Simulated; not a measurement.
AlAs:

```xyz
2
Lattice="0.0000 2.8304 2.8304 2.8304 0.0000 2.8304 2.8304 2.8304 0.0000" Properties=species:S:1:pos:R:3 pbc="T T T"
As    4.2456    4.2456    4.2456
Al    0.0000    0.0000    0.0000
```

Program: an electronic-structure code. Alike in all runs: potentials or basis built-in PAW; no spin polarisation; cell as given.

Q: Order these runs on this cell by their band gap on the k mesh, lowest first.
A. level B3LYP; k mesh 4 × 4 × 4; cutoff (eV) 420; smearing fermi-dirac 0.05 eV; points for each segment of the path 4; mesh quality coarse
B. level r2SCANh; k mesh 4 × 4 × 4; cutoff (eV) 500; smearing fermi-dirac 0.05 eV; points for each segment of the path 4; mesh quality coarse
C. level PBE; k mesh 8 × 8 × 8; cutoff (eV) 420; smearing gaussian 0.027 eV; mesh quality not flagged
D. level HSE06; k mesh 4 × 4 × 4; cutoff (eV) 420; smearing fermi-dirac 0.05 eV; points for each segment of the path 4; mesh quality coarse
E. level r2SCAN0; k mesh 4 × 4 × 4; cutoff (eV) 500; smearing fermi-dirac 0.05 eV; points for each segment of the path 4; mesh quality coarse

A: C (1.44 eV), D (2.09 eV), B (2.25 eV), A (2.76 eV), E (2.97 eV).

Caveats: some runs use coarse meshes.

A k mesh can miss the band edges.

Wall-clock times with 2 atoms in the input: PBE single point, 4.6 s; r2SCANh band structure, 5.4 min; B3LYP band structure, 5.9 min; HSE06 band structure, 6.3 min; r2SCAN0 band structure, 6.9 min. They ran on 2 threads of Intel Xeon at 2.5 GHz (Skylake/Cascade Lake). This isn't a like-for-like benchmark. The hosts were shared, so the times are rough. The program was a development build.
